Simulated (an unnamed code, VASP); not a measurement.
MoSe2: VASP beside the unnamed code

```
CELL_PARAMETERS angstrom
3.28800 0.00000 0.00000
-1.64400 2.84749 0.00000
0.00000 0.00000 12.90000
ATOMIC_POSITIONS crystal
Mo 0.66667 0.33333 0.75000
Mo 0.33333 0.66667 0.25000
Se 0.66667 0.33333 0.37500
Se 0.33333 0.66667 0.87500
Se 0.66667 0.33333 0.12500
Se 0.33333 0.66667 0.62500
```

Alike in both runs: task single point; functional PBE; k mesh 9 × 9 × 2; occupations gaussian, width 0.014 eV; no spin polarisation.

|  | VASP | unnamed code |
| --- | --- | --- |
| version | VASP 6.6.1 | unnamed code |
| potentials or method | VASP PAW PBE potentials, release 64 (Mo_sv, Se) | unnamed-code PAW |
| plane-wave cutoff (eV) | 520 | 420 |
| valence electrons in the cell | 52 | 92 |

|  | VASP | unnamed code | unnamed code less VASP |
| --- | --- | --- | --- |
| gap on the k mesh at the Fermi level (eV) | 0.88 | 0.89 | +0.008 |
| least direct gap on the mesh (eV) | 1.38 | 1.38 | 0.000 |
| pressure (GPa) | 8.3 | 8.0 | -0.29 |
| largest component of the traceless stress (GPa) | 3.68 | 3.62 | -0.063 |
| rms of the force components (eV/Å) | 0.540 | 0.520 | -0.0199 |

Atom by atom the forces differ by 0.020 eV/Å (rms over components). The functional is the same, so the differences come from potentials, cutoffs and numerics. The two sets of potentials don't hold the same shells in valence.

Caveats: the cell's inner coordinates are idealised or old, which leaves forces on the atoms; this functional lacks dispersion, which binds the layers, so the pressure and a relaxed spacing across them are unreliable; an odd mesh through Γ misses points on the zone boundary, where band edges often lie (VASP); odd divisions of the mesh miss points on the zone boundary, where band edges often lie, so the gap on the mesh can be too wide (unnamed code).

Run times:

- unnamed code: 13 s of wall time on 2 threads of an Intel Xeon at 2.5 GHz (Skylake/Cascade Lake), started by `dft run input.yaml --threads 2 --pin off --max-ram 5632MiB --backend cpu --events-out ev --progress --plain --runs-dir out`.

Each run was timed once on a host shared with other jobs, which can slow it. A run may also have computed things that aren't shown. The unnamed code was a development build. These times show the scale of the cost.
